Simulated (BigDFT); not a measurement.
# AlP in BigDFT: convergence with fine region

Input of the first run (fine region 3); the others differ in this setting and in those tied to it:

The input input.yaml:

```yaml
dft:
  hgrids: [0.5203, 0.5203, 0.55]
  rmult: [10.0, 3.0]
  ixc: -117130
  gnrm_cv: 3.e-05
  ncong: 2
  idsx: 6
  itermax: 80
  nrepmax: 2
kpt:
  method: mpgrid
  ngkpt: [4, 4, 3]
ig_occupation:
  Al: {3p: 1.0, 3s: 2.0}
  P: {3p: 3.0, 3s: 2.0}
```

Contents of posinp.ascii:

```
# AlP
3.8544390642 0.0 3.8544390642
0.0 0.0 5.4510000000
#keyword: angstroem, periodic
   3.8120672156    1.8907411208    4.0441732140 P
   1.8848476835    3.8179606529    1.3186732140 P
   1.9119887161    1.9028575500    2.7388086165 Al
   3.8392082482    3.8300770821    0.0133086165 Al
```

Potentials or basis: GTH-PBE (Al q3, P q5).

Command:

```console
$ OMP_NUM_THREADS=1 bigdft  # reads input.yaml, posinp.ascii, psppar.Al, psppar.P
```

The cell isn't the ideal one: atoms moved at random.

Hardware: 1 thread of AMD EPYC 9R45 96-Core Processor (Zen 5), on a shared host.

Problem. The values tried are 3, 4, 5, 6, 7, 8, 10, loosest first. From which on does the pressure stay within 0.1 GPa of the tightest run that finished?

Solution. From 4 on.

```tsv
fine region	energy less the tightest run, at zero smearing (meV/atom)	pressure (GPa)	largest force (eV/Å)	SCF cycles	CPU time (s)	peak memory (GiB)
3	10.83	2.76	0.695	13	46	0.3
4	2.81	2.90	0.691	13	46	0.41
5	0.82	2.93	0.700	13	48	0.6
6	0.17	2.92	0.692	13	52	0.87
7	0.01	2.93	0.691	14	55	1.1
8	0.00	2.93	0.691	14	57	1.3
10	0.00	2.93	0.691	14	63	1.5
```

Against the tightest run, the energy stays within 1 meV/atom from 5 on; the largest force stays within 0.005 eV/Å from 6 on. The tightest run that finished is the yardstick and may itself not be fully converged.

Caveat, for the tightest run too: the k mesh is coarse (spacing up to 0.41 Å⁻¹), so the values aren't converged; the potentials were made for another functional, which shifts forces and pressure; the log prints the pressure with the opposite sign.
